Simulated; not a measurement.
Crystal: SiOs.

```
Os Si
1.0
     2.93779    0.00000    0.00000
     0.00000    2.93779    0.00000
     0.00000    0.00000    2.93779
Os Si
1 1
Direct
  0.00000 0.00000 0.00000
  0.50000 0.50000 0.50000
```

The cell comes from a database or a generator and needn't be the stable form of this composition.

```yaml
Program: an electronic-structure code
Task: relaxation of cell and atoms
Functional: PBE
Potentials_or_basis: all-electron LAPW, scalar-relativistic
Basis_error_allowed: 0.001 eV/atom
k_mesh: 7 × 7 × 7
Occupations: fermi-dirac, width 0.05 eV
Spin: no spin polarisation
```

At the start: volume 12.68 Å³/atom.

Q: Where does the relaxation end?

A: Over 5 steps the energy falls by 6.5 meV/atom and the volume is 12.98 Å³/atom (+2.4 %); space group Pm-3m (No. 221, to 0.05 Å).

Step by step:
| step | energy change (eV) | largest force (eV/Å) | volume (Å³) |
| --- | --- | --- | --- |
| 1 | 0.0000 | 0.0000 | 25.35 |
| 2 | -0.0108 | 0.0000 | 26.21 |
| 3 | -0.0130 | 0.0000 | 25.96 |
| 4 | -0.0130 | 0.0000 | 25.95 |
| 5 | -0.0130 | 0.0000 | 25.95 |

Final structure:
```cif
data_structure
_symmetry_space_group_name_H-M 'P 1'
_symmetry_Int_Tables_number 1
_cell_length_a 2.9607
_cell_length_b 2.9607
_cell_length_c 2.9607
_cell_angle_alpha 90.000
_cell_angle_beta 90.000
_cell_angle_gamma 90.000
_cell_volume 25.95
loop_
_atom_site_label
_atom_site_type_symbol
_atom_site_fract_x
_atom_site_fract_y
_atom_site_fract_z
_atom_site_occupancy
Os1 Os 0.00000 0.00000 0.00000 1
Si1 Si 0.50000 0.50000 0.50000 1
```

Caveat: the k mesh is thin for a metal, which can move the energy by tens of meV per atom.

Cost: the PBE cell relaxation behind this (2 atoms in its input) took 16 s of wall time on one thread of Arm Neoverse V2, with a peak memory of 0.28 GiB. The command was `dft run input.yaml --threads 1 --pin off --max-ram 3072MiB --backend cpu --events-out ev --progress --plain --runs-dir out`. The host was shared, and the program was a development build.
